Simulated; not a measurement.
# SnS: moving S off its site

SnS, Fm-3m, a = 5.768 Å. This isn't the usual stable structure of the compound. The program: PBE+D3(BJ), PAW, 420 eV, Γ-centred 6×6×6 mesh on 8 atoms, Gaussian smearing 0.05 eV; no spin polarisation.

```
CELL_PARAMETERS angstrom
5.76826 0.00000 0.00000
0.00000 -5.76826 0.00000
0.00000 0.00000 -5.76826
ATOMIC_POSITIONS crystal
Sn 0.50000 0.00000 0.00000
Sn 0.00000 0.50000 0.00000
Sn 0.00000 0.00000 0.50000
Sn 0.50000 0.50000 0.50000
S 0.00000 0.00000 0.00000
S 0.50000 0.50000 0.00000
S 0.50000 0.00000 0.50000
S 0.00000 0.50000 0.50000
```

Atom 5 (S) moves by x along the unit vector (0.000, 0.000, 1.000), with its periodic images; all else is held. y is the free energy of the cell over the start, F the force along the path summed over the moved atoms. Symmetry makes y even in x.

```tsv
x (Å)	y (meV)	F (eV/Å)
-0.100	1.40	0.04
-0.060	0.35	0.01
-0.020	0.03	0.00
0.000	0.00	0.00
0.030	0.07	-0.01
0.040	0.14	-0.01
0.050	?	?
0.070	0.53	-0.02
0.080	0.75	-0.03
0.090	1.04	-0.03
```

Task: Fit y = c2 x² + c4 x⁴ to the energies of the other rows, give the force constant, and predict energy and force of the missing row.

Result: Least squares on the rows shown. y = 75.88 x² + 6436 x⁴. The force constant is 2 c2 = 0.152 eV/Å² (for all images moving together, not for a lone atom). The quartic term outgrows the quadratic one beyond 0.11 Å, so the well is far from harmonic, and so small a constant hangs strongly on volume, mesh and functional. The force −dy/dx at the missing row is -0.01 eV/Å (computed -0.01). At x = 0.050 the fit asked for gives 0.23 meV. The run gave 0.23 meV, the same to the digits shown.

Cost: 10 runs of about 1.4 core-minutes in all, on AMD EPYC 9R45 (Zen 5) (shared hosts).